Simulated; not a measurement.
**Structures of PbF₄: which is lowest?**

Plane-wave DFT with scalar-relativistic PAW potentials, cutoff 420 eV, Γ-centred meshes chosen by cell and gap, Gaussian smearing with energies taken to zero width. Every cell was relaxed (cell and atoms) in a run of its own, within the symmetry of its start. Functional: PBE.

Relaxed structures (starts from databases or built by putting these elements on another compound's sites):
A. I4/m, 5 atoms in the computed cell, a = 7.506 Å, c = 2.977 Å; sites (symmetry × multiplicity) Pb 4/m.. × 2, F m.. × 8; start: built
B. I4_1/amd, 10 atoms in the computed cell, a = 6.731 Å, c = 6.345 Å; sites (symmetry × multiplicity) Pb -4m2 × 4, F .m. × 16; start: built
C. I4/mmm, 5 atoms in the computed cell, a = 4.378 Å, c = 8.888 Å; sites (symmetry × multiplicity) Pb 4/mmm × 2, F 4mm × 4 + mmm. × 4; start: database
D. I-43m, 5 atoms in the computed cell, a = 5.531 Å; sites (symmetry × multiplicity) Pb -43m × 2, F .3m × 8; start: built

Task: Rank them by energy. Could pressure change the order?

Result:
```csv
structure,group,E − E(lowest) (meV/atom),V (Å³/atom),gap on mesh (eV)
C,I4/mmm,0.0,17.04,2.03
B,I4_1/amd,4.4,14.37,1.61
D,I-43m,116,16.92,1.15
A,I4/m,279,16.77,1.11
```

C is lowest, 4 meV/atom under B. B is denser by 2.67 Å³/atom, so pressure favours it: ΔE/ΔV, with ΔE in eV and 1 eV/Å³ = 160.2 GPa, gives about 0.3 GPa for equal enthalpy if both cells were rigid, a rough figure since the two compress differently. Without a dispersion term the weakly bound lowest cell is too large, so ΔV and this pressure are artefacts in part: a slight pressure closes the gap between layers first. Other structures may lie lower than all of these, and vibrations aren't counted.

Spin-orbit coupling is left out, which matters for the bands of heavy elements. For Tl, Pb and Bi spin-orbit coupling shifts energies too.

Run times: 4 timed runs behind this (PBE cell relaxation; inputs of 5 to 10 atoms) needed 19 s to 3.2 min of wall time each, on one thread of Arm Neoverse V2. Launch command: `dft run input.yaml --threads 1 --pin off --max-ram 2560MiB --backend cpu --events-out ev --progress --plain --runs-dir out`. The hosts were shared, and the program was a development build.
